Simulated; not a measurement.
Al2O3, space group P-6m2, a Berry-phase polarisation

Run with an electronic-structure code through its Python package.

Script `run_berry.py`:
```python
# -*- coding: utf-8 -*-
'''Berry-phase polarisation of Al2O3, and a Born charge from a small shift.'''

import warnings

import dft as az
from ase import Atoms
import numpy as np

warnings.simplefilter('ignore', az.DeckWarning)

atoms = Atoms(
    ['Al', 'Al', 'O', 'O', 'O'],
    scaled_positions=[
        (0.0, 0.0, 0.149992),
        (0.0, 0.0, 0.850008),
        (1 / 3, 2 / 3, 0.222317),
        (2 / 3, 1 / 3, 0.0),
        (1 / 3, 2 / 3, 0.777683),
    ],
    cell=[
        (2.884325, 0.0, 0.0),
        (-1.442162, 2.497899, 0.0),
        (0.0, 0.0, 9.336754),
    ],
    pbc=True,
)
structure = az.Crystal.from_ase(atoms)

def solve(structure):
    return (
        structure.calculation()
        .functional('pbesol')
        .kpoints(12, 12, 4)
        .occupations('fixed')
        .polarization()
        .run()
        .polarization()
    )


vectors = np.array(structure.lattice.vectors)
shifted = structure.move(0, to=np.array(structure.sites[0].position) + 0.01 * np.linalg.inv(vectors)[0])
before, after = solve(structure), solve(shifted)
for label, p in (('as typed', before), ('shifted', after)):
    print(label, 'reduced polarisation:', [round(axis.reduced, 4) for axis in p.axes], 'modulo', p.modulus)
# take the change on the nearest branch, then turn it into a dipole per cell
change = np.array([b.reduced - a.reduced for a, b in zip(before.axes, after.axes)])
change -= before.modulus * np.round(change / before.modulus)
dipole = change @ vectors
print('dipole change (e A):', np.round(dipole, 4) + 0.0)
print('column of the Born charge of', structure.sites[0].symbol, 'for a shift along x:', np.round(dipole / 0.01, 2) + 0.0)
```

```console
$ python run_berry.py
as typed reduced polarisation: [7.3333, 10.6667, 9.0] modulo 1
shifted reduced polarisation: [7.3439, 10.6667, 9.0] modulo 1
dipole change (e A): [0.0305 0.     0.    ]
column of the Born charge of Al for a shift along x: [3.05 0.   0.  ]
```

This cell is a computed structure, which may not be the phase found in nature. Polarisation is defined up to a quantum, so only the change along a continuous path has meaning. Hardware and time: 87 s on 1 thread of Arm Neoverse V1, on a shared host, peak memory 0.65 GiB.
